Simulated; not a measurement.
The system is Se.

```
Se
1.0
     4.36620    0.00000    0.00000
    -2.18310    3.78124    0.00000
     0.00000    0.00000    4.95360
Se
3
Cartesian
  1.6910 2.9289 0.0000
  -0.4921 0.8523 3.3024
  0.9841 0.0000 1.6512
```

```yaml
Program: an electronic-structure code
Task: relaxation of cell and atoms
Functional: PBE-EpsX
Potentials_or_basis: built-in PAW
Cutoff: "420 eV (not typed: the program's choice for these potentials)"
k_mesh: 4 × 4 × 3
Occupations: fermi-dirac, width 0.05 eV
Spin: no spin polarisation
```

At the start: volume 27.26 Å³/atom.

Q: Where does the relaxation end?

A: It ends after 7 steps and the volume is 32.05 Å³/atom (+17.6 %); space group P3_121 (No. 152, to 0.05 Å).

The path:
| step | energy change (eV) | largest force (eV/Å) | volume (Å³) |
| --- | --- | --- | --- |
| 1 | 0.0000 | 0.1580 | 81.78 |
| 2 | -0.0289 | 0.0275 | 89.88 |
| 3 | -0.0366 | 0.0700 | 90.46 |
| 4 | -0.0421 | 0.0321 | 92.96 |
| 5 | -0.0433 | 0.0148 | 94.92 |
| 6 | -0.0436 | 0.0075 | 96.16 |
| 7 | -0.0447 | 0.0066 | 96.16 |

Final structure:
```cif
data_structure
_symmetry_space_group_name_H-M 'P 1'
_symmetry_Int_Tables_number 1
_cell_length_a 4.7273
_cell_length_b 4.7273
_cell_length_c 4.9686
_cell_angle_alpha 90.000
_cell_angle_beta 90.000
_cell_angle_gamma 120.000
_cell_volume 96.16
loop_
_atom_site_label
_atom_site_type_symbol
_atom_site_fract_x
_atom_site_fract_y
_atom_site_fract_z
_atom_site_occupancy
Se1 Se 0.79307 0.79307 0.00000 1
Se2 Se 0.00000 0.20693 0.66667 1
Se3 Se 0.20693 0.00000 0.33333 1
```

Caveat: the k mesh is coarse (spacing up to 0.42 Å⁻¹), so the values aren't converged, least of all with exact exchange; the volume moved by over 15 %; the plane-wave basis is chosen anew once the cell has moved, so the energies of steps on either side of that aren't comparable; the volume moved by +18 % from the deposited cell, more than functionals usually miss; the PAW data sets come from PBE, with cores solved anew for the run's functional, which leaves a small shift of forces and pressure.

Time and hardware: the PBE-EpsX cell relaxation behind this (3 atoms in its input) took 2 min of wall time on 2 threads of Intel Xeon Platinum 8581C (Emerald Rapids), with a peak memory of 1.1 GiB. Launch command: `dft run input.yaml --threads 2 --pin off --max-ram 5632MiB --backend cpu --events-out ev --progress --plain --runs-dir out`. The host was shared, so the time is rough. The program was a development build.
